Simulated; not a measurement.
# Ga2AsP (R3m): equation of state

Aim: energy against volume of Ga2AsP in PBEsol, for its equilibrium volume and stiffness.

Everything below comes from runs of the program. Logs are shortened: lines on timing, memory, paths and dates and some standing lists are left out, and cuts for length are marked.

**1. The crystal as given**

It takes space group R3m (No. 160, trigonal). The conventional cell has a = 3.930 Å, b = 3.930 Å, c = 19.252 Å, α = 90.00°, β = 90.00°, γ = 120.00°. As (site symmetry 3m) is surrounded by 4 Ga at 2.42 to 2.45 Å. Ga (site symmetry 3m) has 1 P at 2.36 Å and 3 As at 2.42 Å as nearest neighbours. Around Ga (site symmetry 3m) lie 3 P at 2.39 Å and 1 As at 2.45 Å. P (site symmetry 3m) has 4 Ga at 2.36 to 2.39 Å as nearest neighbours.

The cell comes from a database or a generator and needn't be the stable form of this composition.

**2. Single point, PBEsol, 20.17 Å³/atom (volume scaled by 0.94)**

File input.yaml:

```yaml
crystal:
  lattice:
    - [1.9249939076, 1.1113957507, 6.286263525]
    - [-1.9249939076, 1.1113957507, 6.286263525]
    - [0.0, -2.2227915014, 6.286263525]
  atoms:
    - { symbol: As, position: [0.87506653, 0.87506653, 0.87506653] }
    - { symbol: Ga, position: [0.49750896, 0.49750896, 0.49750896] }
    - { symbol: Ga, position: [0.0024443, 0.0024443, 0.0024443] }
    - { symbol: P, position: [0.37498022, 0.37498022, 0.37498022] }
hamiltonian:
  xc: pbesol
  pseudopotentials: { kind: paw }
kpoints:
  mp_grid: { grid: [8, 8, 8] }
scf:
  occupations: { method: fermi_dirac, width: 0.05 }
output:
  forces: true
  stress: true
  eigenvalues: true
  write_density: true
  write_potential: true
  elf: true
  volumetric_format: npy
```

Potentials or basis: built-in PAW.

Started as:

```console
> dft run input.yaml --threads 2 --pin off --max-ram 5632MiB --backend cpu --events-out ev --progress --plain --runs-dir out
```

Log:

```text
Warning: RAYON_NUM_THREADS=2 ignored (pool sized by the plan → 2); use --threads N
basis.fft_grid_basis auto: the FFT boxes are laid along the combinations [[1, -1, 0], [0, 1, 0], [0, -1, 1]] of the cell's own vectors, 3.850, 6.668 and 3.850 Å long. The dense box has 27×45×27 points. Along the cell's own vectors, as sized, it would have 45×45×45, 2.78 times as many. Of the 6 symmetry operations that the crystal satisfies within crystal.symmetry.tolerance (time reversal apart; of a slab, those that keep its plane) the dense box along the cell's own vectors carries 6, and the one as laid loses 4 of those. basis.fft_grid_basis: typed keeps the cell's own vectors: state it where this run's energies or levels are differenced outside the engine with another run's, or held beside a run that keeps those vectors. Those combinations have planes normal to reciprocal vector 3, as the cell's own vectors have. Each planar average written beside output.write_density, output.write_potential has a row for each plane of the box: 27. The volumetric files lie along those combinations, not along the cell's own vectors: a cube or XSF file states them, and fields.json those of NumPy files.
Engine: dft, aarch64-unknown-linux-gnu
Pseudopotentials: kind: paw
Pseudopotential: As, paw, valence charge 15, recommended cutoff 420 eV (normal), As.paw
Pseudopotential: Ga, paw, valence charge 13, recommended cutoff 420 eV (normal), Ga.paw
Pseudopotential: P, paw, valence charge 5, recommended cutoff 420 eV (normal), P.paw
Functional definition: PBEsol
  exchange = pbesol_x
  correlation = pbesol_c
Crystal: 4 atoms, lattice volume = 80.694 Å³
Basis set: ecut = 420 eV, 1545 PW (Γ), FFT grids on a1−a2, a2, −a2+a3, exchange–correlation on 54×90×54 points (8 copies of the dense FFT grid, shifted against one another)
Bands: 28, of which v1, the nominal top of the filled ones, is band 23 counted from 1 (22 counted from 0)
Symmetry: 6 space group operations
Space group: R3m (ITA 160), of the structure as read, at distance tolerance 4.3e-5 Å
k-points: 65 of 512 (time reversal used)
Non-local potential: As, projectors of the file, l = 0: 2, l = 1: 2, l = 2: 3, l = 3: 1
Non-local potential: Ga, projectors of the file, l = 0: 2, l = 1: 2, l = 2: 3, l = 3: 1
Non-local potential: P, projectors of the file, l = 0: 2, l = 1: 2, l = 2: 2
PAW form: soft (Blöchl's): semilocal exchange-correlation on the pseudo side does not see the compensation charge
PAW frozen core: As, regenerated for the run's functional, and the local potential with it (the file was generated under x = pbe(κ = 0.804, μ = 0.2195149727645171), c = pbe(β = 0.06672455060314922))
PAW frozen core: Ga, regenerated for the run's functional, and the local potential with it (the file was generated under x = pbe(κ = 0.804, μ = 0.2195149727645171), c = pbe(β = 0.06672455060314922))
PAW frozen core: P, regenerated for the run's functional, and the local potential with it (the file was generated under x = pbe(κ = 0.804, μ = 0.2195149727645171), c = pbe(β = 0.06672455060314922))
PAW one-centre angular grid: As, 590 points (default); XC on 64 Gauss nodes
PAW one-centre angular grid: Ga, 590 points (default); XC on 64 Gauss nodes
PAW one-centre angular grid: P, 110 points (default); XC on 64 Gauss nodes
Initial density: superposition of atomic densities (neutral atoms: chi_scale 0, normalization atom), corrected by the library's trained network
Initial wavefunctions: pseudopotential atomic-orbital guess
Functional: x = pbesol(κ = 0.804, μ = 0.12345679012345678), c = pbesol(β = 0.046)
SCF iter   1: F=—  HF=-13040.816692 eV  |F-HF|=—  |Δ(HF+E_count)|=         —  Δρ=4.06e-3  dr2=2.30e-2  ethr=1.77e-3  ⟨swp⟩=6.9  Hψ=8369  notcnv=0
preconditioner: auto → Resta (q_TF=auto, 2.484 Å⁻¹)  ε∞=4.0  [insulator: Δε(μ)=1.165 eV  Ē_g=14.430 eV  σ=0.050 eV  W_gap=1.00  n_scr=22 (ndim 8)  ℏωp=24.8 eV  f_vac=0.031  D(μ)=0.00/eV (n_scr^D=0)  ε∞_Penn≈4.0]
SCF iter   2: F=—  HF=-13040.807358 eV  |F-HF|=—  |Δ(HF+E_count)|=   9.33e-3  Δρ=2.10e-3  dr2=4.73e-3  ethr=5.00e-5  ⟨swp⟩=2.0  Hψ=2814  notcnv=0  defer=5
SCF iter   3: F=—  HF=-13040.806613 eV  |F-HF|=—  |Δ(HF+E_count)|=   7.45e-4  Δρ=7.98e-4  dr2=4.99e-4  ethr=1.03e-5  ⟨swp⟩=2.0  Hψ=2943  notcnv=0  defer=5
SCF iter   4: F=—  HF=-13040.806369 eV  |F-HF|=—  |Δ(HF+E_count)|=   2.44e-4  Δρ=3.22e-4  dr2=1.43e-4  ethr=1.08e-6  ⟨swp⟩=2.0  Hψ=2953  notcnv=0  defer=6
SCF iter   5: F=—  HF=-13040.806401 eV  |F-HF|=—  |Δ(HF+E_count)|=   3.19e-5  Δρ=1.15e-4  dr2=1.57e-5  ethr=3.11e-7  ⟨swp⟩=2.5  Hψ=2541  notcnv=0  defer=6
SCF iter   6: F=—  HF=-13040.806416 eV  |F-HF|=—  |Δ(HF+E_count)|=   1.50e-5  Δρ=2.39e-5  dr2=4.06e-7  ethr=3.42e-8  ⟨swp⟩=2.9  Hψ=3252  notcnv=0  defer=6
SCF iter   7: F=—  HF=-13040.806417 eV  |F-HF|=—  |Δ(HF+E_count)|=   5.94e-7  Δρ=8.45e-6  dr2=5.46e-8  ethr=2.17e-10  ⟨swp⟩=13.6  Hψ=16036  notcnv=0
SCF iter   8: F=-13040.806417 eV  HF=-13040.806417 eV  |F-HF|=3.12e-9  |Δ(HF+E_count)|=   3.93e-8  Δρ=2.55e-6  dr2=3.46e-9  ethr=1.19e-10  ⟨swp⟩=8.5  Hψ=12656  notcnv=0
SCF 1 converged in 8 iterations: F = -13040.806417 eV  dr2 = 3.46e-9
SCF converged after 8 iterations
Free energy (F): -13040.806417 eV
Harris-Foulkes:  -13040.806417 eV  (|F-HF|=3.12e-9)
Internal energy: -13040.806416 eV  (E = F + TS)
E sigma→0 (E₀):  -13040.806417 eV
Entropy (-TS):   -0.000000 eV (-0.000 meV/atom)
Fermi energy:    9.021778 eV
--- Per-component energies (eV) ---
  E_band       = -347.781687
  E_kinetic    = 409.078421
  E_local      = -6264.209077  (includes V_loc(G=0)·N_el)
  E_nonlocal   = 217.659145
  E_hartree    = 3073.344303
  E_xc         = -278.846876
  E_vxc        = -258.959355  (∫ρ·V_xc dr)
  E_paw        = -6245.661779  (= ΣΔE_a)
  E_vpaw       = -598.039831  (= ΣTr[D̂ρ^β])
  E_aug_tail   = -0.000237  (compensation charges beyond the density's cutoff)
  E_ewald      = -3954.908796
  E_core_change = 2.738480  (= ΣΔE_core)
  E_smearing   = -0.000000  (= −TS)
  E_closure    = -0.000000  (closes the sum)
  Σ components = -13040.806417   (vs F -13040.806417, Δ=0.00e0)
--- Forces (eV/Å), atoms counted from 1 ---
  atom   1  As    -0.00000000    -0.00000000     0.07503502
  atom   2  Ga    -0.00000000     0.00000000    -0.02709896
  atom   3  Ga    -0.00000000     0.00000000     0.02779977
  atom   4  P      0.00000000     0.00000000    -0.07573578
  max |Σ_I F_I| component: 4.35e-8 eV/Å
--- Stress (GPa, compression-positive) ---
        4.904388       0.000000       0.000000
        0.000000       4.904388       0.000000
        0.000000       0.000000       4.988257
  P = ⅓ Tr σ = 4.9323 GPa (49.323 kbar)
--- Band table (eV; the first three rows and the last of 65) ---
  k-point 0: bands = ["-26.6832", "-26.6799", "-26.6799", "-26.6672", "-26.6672", "-6.5668", "-6.4843", "-6.4843", "-6.4067", "-6.3990", "-6.3990", "-6.3443", "-6.3443", "-6.2591", "-6.2591", "-4.7393", "-2.5905", "1.3252", "7.0490", "7.0490", "8.3413", "8.4442", "8.4442", "9.7116", "9.9482", "12.0487", "12.0487", "12.1578"]
  k-point 1: bands = ["-26.6830", "-26.6800", "-26.6797", "-26.6673", "-26.6671", "-6.5670", "-6.4933", "-6.4783", "-6.4060", "-6.4018", "-6.3968", "-6.3494", "-6.3397", "-6.2628", "-6.2591", "-4.5455", "-2.4638", "1.4556", "5.8624", "6.8180", "6.8794", "7.9882", "7.9969", "10.6603", "10.9957", "11.8702", "12.6099", "12.6737"]
  k-point 2: bands = ["-26.6826", "-26.6801", "-26.6794", "-26.6674", "-26.6666", "-6.5725", "-6.5121", "-6.4647", "-6.4123", "-6.4051", "-6.3911", "-6.3496", "-6.3291", "-6.2710", "-6.2578", "-3.9941", "-2.1363", "1.6999", "4.3284", "4.8648", "6.3698", "7.1137", "7.1970", "10.7389", "11.2716", "12.1133", "13.7620", "13.8664"]
  k-point 64: bands = ["-26.6832", "-26.6799", "-26.6799", "-26.6672", "-26.6672", "-6.5528", "-6.4820", "-6.4820", "-6.4325", "-6.3936", "-6.3936", "-6.3511", "-6.3511", "-6.2602", "-6.2602", "-4.0760", "-3.7734", "4.0349", "4.3333", "7.3138", "7.3138", "7.9314", "7.9314", "10.0392", "10.5247", "12.7484", "12.7484", "13.2938"]
```

It took 14 s on 2 threads of Arm Neoverse V1, shared host; peak memory 0.42 GiB.

Results:

```
Free energy            : -13040.8064 eV
Pressure               : 4.9 GPa
Largest force          : 0.076 eV/Å
Band gap on the k mesh : 1.20 eV, indirect (least direct gap 1.27 eV)
```

Caveat: the PAW data sets come from PBE, with cores solved anew for the run's functional, which leaves a small shift of forces and pressure.

**3. Single point, PBEsol, 20.60 Å³/atom (volume scaled by 0.96)**

Changes to input.yaml since step 2:

```diff
@@ -2,5 +2,5 @@
   lattice:
-    - [1.9249939076, 1.1113957507, 6.286263525]
-    - [-1.9249939076, 1.1113957507, 6.286263525]
-    - [0.0, -2.2227915014, 6.286263525]
+    - [1.9385506494, 1.1192227392, 6.3305344451]
+    - [-1.9385506494, 1.1192227392, 6.3305344451]
+    - [0.0, -2.2384454784, 6.3305344451]
   atoms:
@@ -21,5 +21 @@
   eigenvalues: true
-  write_density: true
-  write_potential: true
-  elf: true
-  volumetric_format: npy
```

Potentials or basis: built-in PAW.

Started as:

```console
> dft run input.yaml --threads 2 --pin off --max-ram 5632MiB --backend cpu --events-out ev --progress --plain --runs-dir out
```

Log:

```text
Warning: RAYON_NUM_THREADS=2 ignored (pool sized by the plan → 2); use --threads N
basis.fft_grid_basis auto: the FFT boxes are laid along the combinations [[1, 0, -1], [0, 1, -1], [0, 0, 1]] of the cell's own vectors, 3.877, 3.877 and 6.715 Å long. The dense box has 27×27×45 points. Along the cell's own vectors, as sized, it would have 45×45×45, 2.78 times as many. Of the 6 symmetry operations that the crystal satisfies within crystal.symmetry.tolerance (time reversal apart; of a slab, those that keep its plane) the dense box along the cell's own vectors carries 6, and the one as laid loses 4 of those. basis.fft_grid_basis: typed keeps the cell's own vectors: state it where this run's energies or levels are differenced outside the engine with another run's, or held beside a run that keeps those vectors.
[... 2 set-up lines as earlier in the session ...]
[... 69 lines left out ...]
--- Band table (eV; the first three rows and the last of 65) ---
  k-point 0: bands = ["-26.9464", "-26.9431", "-26.9431", "-26.9313", "-26.9313", "-6.8095", "-6.7346", "-6.7346", "-6.6539", "-6.6539", "-6.6503", "-6.5925", "-6.5925", "-6.5109", "-6.5109", "-4.8659", "-2.7885", "1.1604", "6.7910", "6.7910", "8.0494", "8.1520", "8.1520", "9.3279", "9.5188", "11.7633", "11.7633", "11.8667"]
  k-point 1: bands = ["-26.9463", "-26.9431", "-26.9429", "-26.9313", "-26.9311", "-6.8097", "-6.7424", "-6.7291", "-6.6569", "-6.6521", "-6.6492", "-6.5972", "-6.5879", "-6.5143", "-6.5109", "-4.6780", "-2.6650", "1.2836", "5.6232", "6.5670", "6.5801", "7.7121", "7.7138", "10.2923", "10.5983", "11.5756", "12.3170", "12.3710"]
  k-point 2: bands = ["-26.9459", "-26.9433", "-26.9426", "-26.9314", "-26.9307", "-6.8150", "-6.7578", "-6.7165", "-6.6631", "-6.6537", "-6.6473", "-6.5971", "-6.5775", "-6.5218", "-6.5096", "-4.1425", "-2.3472", "1.5072", "4.1303", "4.6046", "6.1309", "6.8514", "6.9434", "10.4417", "10.9457", "11.7571", "13.4198", "13.5380"]
  k-point 64: bands = ["-26.9464", "-26.9431", "-26.9431", "-26.9313", "-26.9313", "-6.7977", "-6.7326", "-6.7326", "-6.6715", "-6.6499", "-6.6499", "-6.5977", "-6.5977", "-6.5118", "-6.5118", "-4.2257", "-3.9235", "3.7941", "4.0908", "7.0478", "7.0478", "7.6578", "7.6578", "9.6814", "10.1566", "12.4514", "12.4514", "12.9794"]
```

Run time: 8.4 s. Hardware: 2 threads of Arm Neoverse V1, shared host; peak memory 0.41 GiB.

What came out:

```yaml
Free_energy: -13040.8484 eV
Pressure: 2.9 GPa
Largest_force: 0.057 eV/Å
Band_gap_on_the_k_mesh: 1.18 eV, direct
```

Caveat: the PAW data sets come from PBE, with cores solved anew for the run's functional, which leaves a small shift of forces and pressure.

**4. Single point, PBEsol, 21.03 Å³/atom (volume scaled by 0.98)**

Changes to input.yaml since step 3:

```diff
@@ -2,5 +2,5 @@
   lattice:
-    - [1.9385506494, 1.1192227392, 6.3305344451]
-    - [-1.9385506494, 1.1192227392, 6.3305344451]
-    - [0.0, -2.2384454784, 6.3305344451]
+    - [1.9519203867, 1.1269417607, 6.374194683]
+    - [-1.9519203867, 1.1269417607, 6.374194683]
+    - [0.0, -2.2538835213, 6.374194683]
   atoms:
@@ -21 +21,5 @@
   eigenvalues: true
+  write_density: true
+  write_potential: true
+  elf: true
+  volumetric_format: npy
```

Started as:

```console
> dft run input.yaml --threads 2 --pin off --max-ram 5632MiB --backend cpu --events-out ev --progress --plain --runs-dir out
```

Wall time 13 s (2 threads of Arm Neoverse V1, shared host); peak memory 0.42 GiB.

Results (log left out):

| Property | Result |
| --- | --- |
| Free energy | -13040.8704 eV |
| Pressure | 1.2 GPa |
| Largest force | 0.039 eV/Å |
| Band gap on the k mesh | 1.06 eV, direct |

Caveat: the PAW data sets come from PBE, with cores solved anew for the run's functional, which leaves a small shift of forces and pressure.

**5. Single point, PBEsol, 21.46 Å³/atom**

Changes to input.yaml since step 4:

```diff
@@ -2,5 +2,5 @@
   lattice:
-    - [1.9519203867, 1.1269417607, 6.374194683]
-    - [-1.9519203867, 1.1269417607, 6.374194683]
-    - [0.0, -2.2538835213, 6.374194683]
+    - [1.965109438, 1.134556463, 6.4172648725]
+    - [-1.965109438, 1.134556463, 6.4172648725]
+    - [0.0, -2.269112926, 6.4172648725]
   atoms:
@@ -21,5 +21 @@
   eigenvalues: true
-  write_density: true
-  write_potential: true
-  elf: true
-  volumetric_format: npy
```

Started as:

```console
> dft run input.yaml --threads 2 --pin off --max-ram 5632MiB --backend cpu --events-out ev --progress --plain --runs-dir out
```

It took 9.5 s on 2 threads of Arm Neoverse V1, shared host; peak memory 0.41 GiB.

The run converged. Its results:

| Property | Result |
| --- | --- |
| Free energy | -13040.8743 eV |
| Pressure | -0.4 GPa |
| Largest force | 0.023 eV/Å |
| Band gap on the k mesh | 0.93 eV, direct |

Caveat: the PAW data sets come from PBE, with cores solved anew for the run's functional, which leaves a small shift of forces and pressure.

**6. Single point, PBEsol, 21.89 Å³/atom (volume scaled by 1.02)**

Changes to input.yaml since step 5:

```diff
@@ -2,5 +2,5 @@
   lattice:
-    - [1.965109438, 1.134556463, 6.4172648725]
-    - [-1.965109438, 1.134556463, 6.4172648725]
-    - [0.0, -2.269112926, 6.4172648725]
+    - [1.9781237871, 1.1420703009, 6.4597645539]
+    - [-1.9781237871, 1.1420703009, 6.4597645539]
+    - [0.0, -2.2841406019, 6.4597645539]
   atoms:
```

Potentials or basis: built-in PAW.

Started as:

```console
> dft run input.yaml --threads 2 --pin off --max-ram 5632MiB --backend cpu --events-out ev --progress --plain --runs-dir out
```

It took 10 s on 2 threads of Arm Neoverse V1, shared host; peak memory 0.41 GiB.

Results (log left out):

| Quantity | Value |
| --- | --- |
| Free energy | -13040.8622 eV |
| Pressure | -1.8 GPa |
| Largest force | 0.009 eV/Å |
| Band gap on the k mesh | 0.79 eV, direct |

Caveat: the PAW data sets come from PBE, with cores solved anew for the run's functional, which leaves a small shift of forces and pressure.

**7. Single point, PBEsol, 22.32 Å³/atom (volume scaled by 1.04)**

Changes to input.yaml since step 6:

```diff
@@ -2,5 +2,5 @@
   lattice:
-    - [1.9781237871, 1.1420703009, 6.4597645539]
-    - [-1.9781237871, 1.1420703009, 6.4597645539]
-    - [0.0, -2.2841406019, 6.4597645539]
+    - [1.9909691066, 1.1494865497, 6.5017122524]
+    - [-1.9909691066, 1.1494865497, 6.5017122524]
+    - [0.0, -2.2989730993, 6.5017122524]
   atoms:
```

Started as:

```console
> dft run input.yaml --threads 2 --pin off --max-ram 5632MiB --backend cpu --events-out ev --progress --plain --runs-dir out
```

Wall time 9.9 s (2 threads of Arm Neoverse V1, shared host); peak memory 0.42 GiB.

The run converged. Its results:

| Item | Value |
| --- | --- |
| Free energy | -13040.8357 eV |
| Pressure | -3.1 GPa |
| Largest force | 0.006 eV/Å |
| Band gap on the k mesh | 0.65 eV, direct |

Caveat: the PAW data sets come from PBE, with cores solved anew for the run's functional, which leaves a small shift of forces and pressure.

**8. Single point, PBEsol, 22.75 Å³/atom (volume scaled by 1.06)**

Changes to input.yaml since step 7:

```diff
@@ -2,5 +2,5 @@
   lattice:
-    - [1.9909691066, 1.1494865497, 6.5017122524]
-    - [-1.9909691066, 1.1494865497, 6.5017122524]
-    - [0.0, -2.2989730993, 6.5017122524]
+    - [2.0036507804, 1.1568083174, 6.5431255489]
+    - [-2.0036507804, 1.1568083174, 6.5431255489]
+    - [0.0, -2.3136166349, 6.5431255489]
   atoms:
@@ -21 +21,5 @@
   eigenvalues: true
+  write_density: true
+  write_potential: true
+  elf: true
+  volumetric_format: npy
```

Started as:

```console
> dft run input.yaml --threads 2 --pin off --max-ram 5632MiB --backend cpu --events-out ev --progress --plain --runs-dir out
```

It took 13 s on 2 threads of Arm Neoverse V1, shared host; peak memory 0.43 GiB.

The run converged. Its results:

| Property | Result |
| --- | --- |
| Free energy | -13040.7964 eV |
| Pressure | -4.2 GPa |
| Largest force | 0.019 eV/Å |
| Band gap on the k mesh | 0.51 eV, direct |

Caveat: the PAW data sets come from PBE, with cores solved anew for the run's functional, which leaves a small shift of forces and pressure.

**9. Equation of state, PBEsol**

Potentials or basis: built-in PAW.

This step only gathers the single runs of the series.

Results:

```
Equilibrium volume                        : 21.35 Å³/atom
Bulk modulus at fixed shape and positions : 77 GPa
Pressure derivative of the bulk modulus   : 4.6
```

Energy against volume, from the lowest point:
| volume (Å³/atom) | energy (meV/atom) |
| --- | --- |
| 20.174 | 16.97 |
| 20.603 | 6.46 |
| 21.032 | 0.98 |
| 21.461 | 0.00 |
| 21.890 | 3.03 |
| 22.320 | 9.66 |
| 22.749 | 19.48 |

Caveat: the cell was scaled at fixed shape and fractional positions, which overstates the stiffness of a crystal with free parameters, most of all of layers and chains.
